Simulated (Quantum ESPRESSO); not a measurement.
YbP under changes of volume

One of the cells (21.387 Å³/atom); the others are scaled copies at fixed shape and fractional positions:

```
Yb P
1.0
     0.00000    2.77575    2.77575
     2.77575    0.00000    2.77575
     2.77575    2.77575    0.00000
Yb P
1 1
Cartesian
  2.7757 2.7757 2.7757
  0.0000 0.0000 0.0000
```

```yaml
Program: Quantum ESPRESSO 7.5
Functional: rev-vdW-DF2
Potentials_or_basis: SSSP 1.3 efficiency PBE
Cutoff: 748 eV
Density_cutoff: 5987 eV
k_mesh: 6 × 6 × 6
Occupations: fermi-dirac, width 0.05 eV
Spin: collinear spin, ferromagnetic start
Starting_moments: "[1.0, 0.0] μB"
```

```tsv
volume (Å³/atom)	energy over the lowest point (meV/atom)	pressure (GPa)
20.103	23.83	5.8
20.531	11.15	3.9
20.959	?	?
21.387	0.00	0.4
21.814	0.64	-0.7
22.242	4.90	-2.2
22.670	12.41	-3.4
```

Q: What does the run at 20.959 Å³/atom give?

A: Energy over the lowest point 3.36 meV/atom; pressure 2.1 GPa.

Worked out: A Birch-Murnaghan fit of order 3 (a polynomial in V^(-2/3)) to the other rows has its minimum at 21.53 Å³/atom with B0 = V·E''(V) = 73 GPa and B' = 4.1. It gives 3.36 meV/atom at 20.959 Å³/atom, against the run's 3.36, and -dE/dV = 2.1 GPa, against 2.1.

Energies are extrapolated to zero smearing.

Caveats: the potentials were made for another functional, which shifts forces and pressure; without U or exact exchange the f levels are misplaced, which can close gaps and shift moments and volumes.

Cost: 7 timed runs behind this (rev-vdW-DF2 single point; inputs of 2 atoms) took 3.1 to 3.9 min of wall time each (median 3.5 min), on one thread of Arm Neoverse V1. Launch command: `OMP_NUM_THREADS=1 pw.x -in pw.in > pw.out`. The hosts were shared with other jobs.
